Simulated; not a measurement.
# Cu2O (Cuprite) (Pn-3m): notebook

Runs on Cu2O (Cuprite). Level: LDA+U. Tasks: relaxation of cell and atoms.

All numbers are computed with an electronic-structure code; they aren't measurements. Logs are shortened: lines on timing, memory, paths and dates and some standing lists are left out, and cuts for length are marked.

## Step 1: The crystal as given

The structure is cubic, space group Pn-3m (No. 224). Conventional cell: a = 4.260 Å, b = 4.260 Å, c = 4.260 Å, α = 90.00°, β = 90.00°, γ = 90.00°. Around Cu (site symmetry -3m) lie 2 O at 1.84 Å. Around O (site symmetry -43m) lie 4 Cu at 1.84 Å.

## Step 2: Relaxation of cell and atoms, LDA+U

Contents of input.yaml:

```yaml
crystal:
  lattice:
    - [4.26, 0.0, 0.0]
    - [0.0, 4.26, 0.0]
    - [0.0, 0.0, 4.26]
  atoms:
    - { symbol: Cu, position: [0.75, 0.25, 0.75] }
    - { symbol: Cu, position: [0.75, 0.75, 0.25] }
    - { symbol: Cu, position: [0.25, 0.75, 0.75] }
    - { symbol: Cu, position: [0.25, 0.25, 0.25] }
    - { symbol: O, position: [0.5, 0.5, 0.5] }
    - { symbol: O, position: [0.0, 0.0, 0.0] }
hamiltonian:
  xc: lda
  pseudopotentials: { kind: paw }
  hubbard: { sites: [{ species: Cu, l: d, u_eff: 3.0 }] }
kpoints:
  mp_grid: { grid: [6, 6, 6] }
scf:
  occupations: { method: fermi_dirac, width: 0.05 }
output:
  forces: true
  stress: true
relax:
  f_tol: 0.01
  max_steps: 40
  cell: { stress_tol: 0.05 }
```

Potentials or basis: built-in PAW.

Started as:

```bash
$ dft run input.yaml --threads 2 --pin off --max-ram 5120MiB --backend cpu --events-out ev --progress --plain --runs-dir out
```

The program printed:

```text
Warning: RAYON_NUM_THREADS=2 ignored (pool sized by the plan → 2); use --threads N
Cu: projections on atomic orbitals take those of the free atom [Ne] 3s2 3p6 3d10 4s1, of charge +0.00 (hamiltonian.pseudopotentials.projection_atoms); the dataset's partial waves leave at most 2.0e-6 of an orbital's norm unspanned inside its sphere
O: projections on atomic orbitals take those of the free atom [He] 2s2 2p4, of charge +0.00 (hamiltonian.pseudopotentials.projection_atoms); the dataset's partial waves leave at most 1.9e-8 of an orbital's norm unspanned inside its sphere
Engine: dft, aarch64-unknown-linux-gnu
Pseudopotentials: kind: paw
Pseudopotential: Cu, paw, valence charge 19, recommended cutoff 420 eV (normal), Cu.paw
Pseudopotential: O, paw, valence charge 6, recommended cutoff 420 eV (normal), O.paw
Functional definition: SPW92
  exchange = slater_x
  correlation = pw_c
Crystal: 6 atoms, lattice volume = 77.309 Å³
Basis set: ecut = 420 eV, 1503 PW (Γ)
Bands: 53, of which v1, the nominal top of the filled ones, is band 44 counted from 1 (43 counted from 0)
Symmetry: 48 space group operations
Space group: Pn-3m (ITA 224), of the structure as read, at distance tolerance 4.3e-5 Å
k-points: 20 of 216
Non-local potential: Cu, projectors of the file, l = 0: 3, l = 1: 2, l = 2: 3, l = 3: 1
Non-local potential: O, projectors of the file, l = 0: 2, l = 1: 2, l = 2: 1
PAW form: soft (Blöchl's): semilocal exchange-correlation on the pseudo side does not see the compensation charge
PAW frozen core: Cu, regenerated for the run's functional, and the local potential with it (the file was generated under x = pbe(κ = 0.804, μ = 0.2195149727645171), c = pbe(β = 0.06672455060314922))
PAW frozen core: O, regenerated for the run's functional, and the local potential with it (the file was generated under x = pbe(κ = 0.804, μ = 0.2195149727645171), c = pbe(β = 0.06672455060314922))
PAW one-centre angular grid: Cu, 590 points (default); XC on 64 Gauss nodes
PAW one-centre angular grid: O, 110 points (default); XC on 64 Gauss nodes
Initial density: superposition of atomic densities (chi_scale 0.1, normalization cell, long waves of neutral atoms under a Hubbard term (reshape's long-wave potential 0.00 eV rms, cloud 1.98 Å wide))
Initial wavefunctions: pseudopotential atomic-orbital guess
Functional: x = slater, c = lda
iter 1 solved again at ethr=2.98e-3 eV; its pass at ethr=3.10e-3 eV (dr2=2.62e0 eV) is discarded
SCF iter   1: F=—  HF=-27328.990188 eV  |F-HF|=—  |Δ(HF+E_count)|=         —  Δρ=7.41e-2  dr2=2.64e0  ethr=2.98e-3  ⟨swp⟩=1.1  Hψ=4725  notcnv=0
preconditioner: auto → Resta (q_TF=auto, 2.788 Å⁻¹)  ε∞=9.8  [insulator: Δε(μ)=0.702 eV  Ē_g=10.663 eV  σ=0.050 eV  W_gap=1.00  n_scr=26 (ndim 8)  ℏωp=31.6 eV  f_vac=0.004  D(μ)=0.00/eV (n_scr^D=0)  ε∞_Penn≈9.8]
SCF iter   2: F=—  HF=-27328.721740 eV  |F-HF|=—  |Δ(HF+E_count)|=   2.68e-1  Δρ=2.60e-2  dr2=1.87e-1  ethr=2.98e-3  ⟨swp⟩=2.1  Hψ=1798  notcnv=0
SCF iter   3: F=—  HF=-27328.811845 eV  |F-HF|=—  |Δ(HF+E_count)|=   9.01e-2  Δρ=1.28e-2  dr2=5.84e-2  ethr=2.13e-4  ⟨swp⟩=3.0  Hψ=1893  notcnv=0  defer=54
SCF iter   4: F=—  HF=-27328.814399 eV  |F-HF|=—  |Δ(HF+E_count)|=   2.55e-3  Δρ=4.50e-3  dr2=1.16e-2  ethr=6.64e-5  ⟨swp⟩=3.0  Hψ=1924  notcnv=0  defer=54
SCF iter   5: F=—  HF=-27328.812807 eV  |F-HF|=—  |Δ(HF+E_count)|=   1.59e-3  Δρ=4.46e-3  dr2=6.92e-3  ethr=1.32e-5  ⟨swp⟩=2.0  Hψ=1943  notcnv=0  defer=55
SCF iter   6: F=—  HF=-27328.812715 eV  |F-HF|=—  |Δ(HF+E_count)|=   9.25e-5  Δρ=2.21e-3  dr2=1.87e-3  ethr=7.87e-6  ⟨swp⟩=2.0  Hψ=1441  notcnv=0  defer=56
SCF iter   7: F=—  HF=-27328.812712 eV  |F-HF|=—  |Δ(HF+E_count)|=   2.22e-6  Δρ=3.68e-4  dr2=7.34e-5  ethr=2.12e-6  ⟨swp⟩=2.0  Hψ=1402  notcnv=0  defer=56
SCF iter   8: F=—  HF=-27328.812699 eV  |F-HF|=—  |Δ(HF+E_count)|=   1.32e-5  Δρ=4.16e-5  dr2=1.56e-6  ethr=8.34e-8  ⟨swp⟩=2.1  Hψ=1518  notcnv=0  defer=56
SCF iter   9: F=-27328.812699 eV  HF=-27328.812699 eV  |F-HF|=2.54e-9  |Δ(HF+E_count)|=   1.64e-7  Δρ=8.58e-6  dr2=4.88e-8  ethr=1.14e-10  ⟨swp⟩=3.0  Hψ=4066  notcnv=0
SCF 1 converged in 9 iterations: F = -27328.812699 eV  dr2 = 4.88e-8
relax step   1: F+E_penalty+E_count = -27328.81269891 eV  Δ(F+E_penalty+E_count) = +0.000e0 eV  max|allowed force component| = 1.156e-18 eV/Å  Δτ_max = 0.0000 Å  P = -6.565 GPa  Ω = 77.309 Å³  (9 SCF iters, dr2 threshold 1.00e-7 eV, accepted)
Crystal: 6 atoms, lattice volume = 75.392 Å³
Basis set: ecut = 420 eV, 1419 PW (Γ)
Initial density: handed on by an earlier stage of this run
Initial wavefunctions: those handed on with the density
iter 1 solved again at ethr=1.72e-5 eV; its pass at ethr=3.10e-3 eV (dr2=1.52e-2 eV) is discarded
SCF iter   1: F=—  HF=-27328.883337 eV  |F-HF|=—  |Δ(HF+E_count)|=         —  Δρ=5.80e-3  dr2=1.54e-2  ethr=1.72e-5  ⟨swp⟩=1.7  Hψ=4290  notcnv=0
preconditioner: auto → Resta (q_TF=auto, 2.800 Å⁻¹)  ε∞=9.6  [insulator: Δε(μ)=0.807 eV  Ē_g=10.898 eV  σ=0.050 eV  W_gap=1.00  n_scr=26 (ndim 8)  ℏωp=32.0 eV  f_vac=0.017  D(μ)=0.00/eV (n_scr^D=0)  ε∞_Penn≈9.6]
SCF iter   2: F=—  HF=-27328.881490 eV  |F-HF|=—  |Δ(HF+E_count)|=   1.85e-3  Δρ=2.47e-3  dr2=2.16e-3  ethr=1.72e-5  ⟨swp⟩=2.1  Hψ=1758  notcnv=0
SCF iter   3: F=—  HF=-27328.880144 eV  |F-HF|=—  |Δ(HF+E_count)|=   1.35e-3  Δρ=1.13e-3  dr2=7.39e-4  ethr=2.46e-6  ⟨swp⟩=2.0  Hψ=1991  notcnv=0
SCF iter   4: F=—  HF=-27328.879936 eV  |F-HF|=—  |Δ(HF+E_count)|=   2.07e-4  Δρ=2.57e-4  dr2=3.60e-5  ethr=8.40e-7  ⟨swp⟩=2.6  Hψ=1482  notcnv=0
SCF iter   5: F=—  HF=-27328.879968 eV  |F-HF|=—  |Δ(HF+E_count)|=   3.21e-5  Δρ=1.99e-4  dr2=2.02e-5  ethr=4.09e-8  ⟨swp⟩=2.0  Hψ=1620  notcnv=0
SCF iter   6: F=—  HF=-27328.879975 eV  |F-HF|=—  |Δ(HF+E_count)|=   6.72e-6  Δρ=3.91e-5  dr2=1.07e-6  ethr=2.30e-8  ⟨swp⟩=2.0  Hψ=1566  notcnv=0
SCF iter   7: F=-27328.879975 eV  HF=-27328.879975 eV  |F-HF|=3.36e-9  |Δ(HF+E_count)|=   8.57e-8  Δρ=8.19e-6  dr2=5.17e-8  ethr=6.82e-10  ⟨swp⟩=3.8  Hψ=3089  notcnv=0
SCF 2 converged in 7 iterations: F = -27328.879975 eV  dr2 = 5.17e-8
[... 46 lines left out ...]
SCF iter   3: F=—  HF=-27328.899729 eV  |F-HF|=—  |Δ(HF+E_count)|=   5.43e-6  Δρ=7.35e-5  dr2=3.06e-6  ethr=9.63e-9  ⟨swp⟩=2.0  Hψ=1936  notcnv=0
SCF iter   4: F=—  HF=-27328.899728 eV  |F-HF|=—  |Δ(HF+E_count)|=   8.17e-7  Δρ=1.71e-5  dr2=1.51e-7  ethr=3.47e-9  ⟨swp⟩=2.5  Hψ=1450  notcnv=0
SCF iter   5: F=-27328.899728 eV  HF=-27328.899728 eV  |F-HF|=5.03e-9  |Δ(HF+E_count)|=   9.25e-8  Δρ=1.35e-5  dr2=8.09e-8  ethr=1.43e-10  ⟨swp⟩=4.0  Hψ=3688  notcnv=0
SCF 6 converged in 5 iterations: F = -27328.899728 eV  dr2 = 8.09e-8
relax step   6: F+E_penalty+E_count = -27328.89972849 eV  Δ(F+E_penalty+E_count) = -4.530e-4 eV  max|allowed force component| = 2.429e-17 eV/Å  Δτ_max = 0.0000 Å  P = -0.001 GPa  Ω = 73.291 Å³  energy of the carried Pulay correction = +3.717e-4 eV  (5 SCF iters, dr2 threshold 1.26e-7 eV, accepted)
iter 1 solved again at ethr=1.25e-7 eV; its pass at ethr=3.10e-3 eV (dr2=1.10e-4 eV) is discarded
SCF iter   1: F=—  HF=-27328.899348 eV  |F-HF|=—  |Δ(HF+E_count)|=         —  Δρ=2.10e-5  dr2=1.24e-7  ethr=1.25e-7  ⟨swp⟩=3.0  Hψ=6251  notcnv=0
preconditioner: auto → Resta (q_TF=auto, 2.813 Å⁻¹)  ε∞=9.5  [insulator: Δε(μ)=0.884 eV  Ē_g=11.133 eV  σ=0.050 eV  W_gap=1.00  n_scr=26 (ndim 8)  ℏωp=32.5 eV  f_vac=0.015  D(μ)=0.00/eV (n_scr^D=0)  ε∞_Penn≈9.5]
SCF iter   2: F=—  HF=-27328.899342 eV  |F-HF|=—  |Δ(HF+E_count)|=   6.42e-6  Δρ=8.95e-6  dr2=2.31e-8  ethr=1.41e-10  ⟨swp⟩=2.1  Hψ=1941  notcnv=0
SCF iter   3: F=—  HF=-27328.899342 eV  |F-HF|=—  |Δ(HF+E_count)|=   1.56e-8  Δρ=1.09e-5  dr2=4.63e-8  ethr=2.62e-11  ⟨swp⟩=2.1  Hψ=1693  notcnv=0
SCF iter   4: F=—  HF=-27328.899342 eV  |F-HF|=—  |Δ(HF+E_count)|=   5.96e-9  Δρ=4.91e-6  dr2=8.39e-9  ethr=2.62e-11  ⟨swp⟩=2.0  Hψ=1940  notcnv=0
SCF iter   5: F=—  HF=-27328.899342 eV  |F-HF|=—  |Δ(HF+E_count)|=   2.51e-9  Δρ=1.14e-6  dr2=4.42e-10  ethr=9.53e-12  ⟨swp⟩=2.0  Hψ=1572  notcnv=0
SCF iter   6: F=—  HF=-27328.899342 eV  |F-HF|=—  |Δ(HF+E_count)|=  5.20e-10  Δρ=6.22e-7  dr2=2.30e-10  ethr=1.00e-12  ⟨swp⟩=2.0  Hψ=1576  notcnv=0
SCF iter   7: F=-27328.899342 eV  HF=-27328.899342 eV  |F-HF|=3.64e-12  |Δ(HF+E_count)|=  4.00e-11  Δρ=9.32e-8  dr2=3.99e-12  ethr=1.00e-12  ⟨swp⟩=3.0  Hψ=3860  notcnv=0
SCF 7 converged in 7 iterations: F = -27328.899342 eV  dr2 = 3.99e-12
relax step   7: F+E_penalty+E_count = -27328.89934175 eV  Δ(F+E_penalty+E_count) = +3.867e-4 eV  max|allowed force component| = 2.544e-17 eV/Å  Δτ_max = 0.0000 Å  P = -0.005 GPa  Ω = 73.291 Å³  stress off target by 5.18e-3 GPa  SCF on the basis re-selected at this cell (its energy is not comparable with the rows above)  (7 SCF iters)
basis re-selected at this cell: Δ(F+E_penalty+E_count) = +3.867e-4 eV, ΔP = -0.004 GPa vs the last step (what re-selecting the basis moved, of the pressure what is left beyond the Pulay correction that the steps carried, after the strain that the cell walked since its last selection, with what the two solves' SCF thresholds leave and, on support functions, any second-order correction that the steps lacked; it is no measure of the basis error at this ecutwfc). This SCF's stress stands 5.18e-3 GPa from its target on what of the cell is left free (relax.cell.stress_tol is 5.00e-2 GPa) and its largest allowed force component is 2.54e-17 eV/Å (relax.f_tol is 1.00e-2 eV/Å): within both
SCF converged after 7 iterations
Free energy (F): -27328.899342 eV
Harris-Foulkes:  -27328.899342 eV  (|F-HF|=3.64e-12)
Internal energy: -27328.899338 eV  (E = F + TS)
E sigma→0 (E₀):  -27328.899340 eV
Entropy (-TS):   -0.000004 eV (-0.001 meV/atom)
Fermi energy:    11.443192 eV
--- Per-component energies (eV) ---
  E_band       = -1822.092365
  E_kinetic    = 1550.129211
  E_local      = -19406.802586  (includes V_loc(G=0)·N_el)
  E_nonlocal   = 1706.379253
  E_hartree    = 8471.011686
  E_xc         = -494.915985
  E_vxc        = -640.239498  (∫ρ·V_xc dr)
  E_hubbard    = 1.577066  (on-site DFT+U / exact-exchange correction)
  E_vhub       = -55.069027  (the Hubbard potential's part of the band-sum identity)
  E_paw        = -6688.146071  (= ΣΔE_a)
  E_vpaw       = -1918.518711  (= ΣTr[D̂ρ^β])
  E_aug_tail   = 0.005814  (compensation charges beyond the density's cutoff)
  E_ewald      = -12470.130210
  E_core_change = 1.992483  (= ΣΔE_core)
  E_smearing   = -0.000004  (= −TS)
  E_closure    = 0.000000  (closes the sum)
  Σ components = -27328.899342   (vs F -27328.899342, Δ=0.00e0)
--- Forces (eV/Å), atoms counted from 1 ---
  atom   1  Cu    -0.00000000    -0.00000000     0.00000000
  atom   2  Cu     0.00000000     0.00000000     0.00000000
  atom   3  Cu    -0.00000000     0.00000000     0.00000000
  atom   4  Cu     0.00000000    -0.00000000    -0.00000000
  atom   5  O     -0.00000000    -0.00000000    -0.00000000
  atom   6  O      0.00000000     0.00000000     0.00000000
  max |Σ_I F_I| component: 2.31e-18 eV/Å
--- Stress (GPa, compression-positive) ---
       -0.005179       0.000000      -0.000000
        0.000000      -0.005179       0.000000
       -0.000000       0.000000      -0.005179
  P = ⅓ Tr σ = -0.0052 GPa (-0.052 kbar)
Occupation matrices written to <dir>
--- Relaxed structure (5 steps of the walk, 5 accepted, 2 SCFs on fresh bases) ---
  F+E_penalty+E_count = -27328.89934175 eV   max|allowed force component| = 2.544e-17 eV/Å   (the final SCF, on the basis selected at the relaxed cell)
  cell:  # Å, volume = 73.2912 Å³
    - [4.1848884576247745, -1.0512367613113662e-33, 2.4876595115001794e-34]
    - [-7.944461020597348e-34, 4.1848884576247745, 9.62964972193618e-35]
    - [-3.2901303216615278e-34, -3.2098832406453934e-35, 4.1848884576247745]
  atoms:
    - { symbol: Cu, position: [0.75, 0.25, 0.75] }
    - { symbol: Cu, position: [0.75, 0.75, 0.25] }
    - { symbol: Cu, position: [0.25, 0.75, 0.75] }
    - { symbol: Cu, position: [0.25, 0.25, 0.25] }
    - { symbol: O, position: [0.5, 0.5, 0.5] }
    - { symbol: O, position: [-3.8380166491988715e-35, 9.847355935988628e-35, -1.9365916842811414e-35] }
```

It took 21 s on 2 threads of Arm Neoverse V1, shared host; peak memory 0.41 GiB.

What came out:

| Item | Value |
| --- | --- |
| Free energy | -27328.8993 eV |
| Relaxed volume | 12.22 Å³/atom |
| Relaxed cell | a = 4.185 Å, b = 4.185 Å, c = 4.185 Å, α = 90.00°, β = 90.00°, γ = 90.00° |
| Space group after relaxing (to 0.05 Å) | Pn-3m (No. 224) |
| Energy gained by relaxing | 14.4 meV/atom |
| Ionic steps | 7 |
| Pressure after relaxing | 0.0 GPa |
| Band gap on the k mesh | 0.88 eV |

Step by step:
| step | energy change (eV) | largest force (eV/Å) | volume (Å³) |
| --- | --- | --- | --- |
| 1 | 0.0000 | 0.0000 | 77.31 |
| 2 | -0.0673 | 0.0000 | 75.39 |
| 3 | -0.0971 | 0.0000 | 73.21 |
| 4 | -0.0967 | 0.0000 | 73.41 |
| 5 | -0.0866 | 0.0000 | 73.41 |
| 6 | -0.0870 | 0.0000 | 73.29 |
| 7 | -0.0866 | 0.0000 | 73.29 |

Final structure:
```
CELL_PARAMETERS angstrom
4.18489 0.00000 0.00000
0.00000 4.18489 0.00000
0.00000 0.00000 4.18489
ATOMIC_POSITIONS crystal
Cu 0.75000 0.25000 0.75000
Cu 0.75000 0.75000 0.25000
Cu 0.25000 0.75000 0.75000
Cu 0.25000 0.25000 0.25000
O 0.50000 0.50000 0.50000
O 0.00000 0.00000 0.00000
```

Eigenvalues of the final occupation matrices:
```csv
site,spin,trace,eigenvalues
site 1,1,4.85,0.87 0.99 0.99 1.00 1.00
site 2,1,4.85,0.87 0.99 0.99 1.00 1.00
site 3,1,4.85,0.87 0.99 0.99 1.00 1.00
site 4,1,4.85,0.87 0.99 0.99 1.00 1.00
```

Caveat: the plane-wave basis is chosen anew once the cell has moved, so the energies of steps on either side of that aren't comparable; the pressure holds a Pulay correction of +0.5 GPa for the finite cutoff; the PAW data sets come from PBE, with cores solved anew for the run's functional, which leaves a small shift of forces and pressure.

(Part 1 of 2 ends here.)
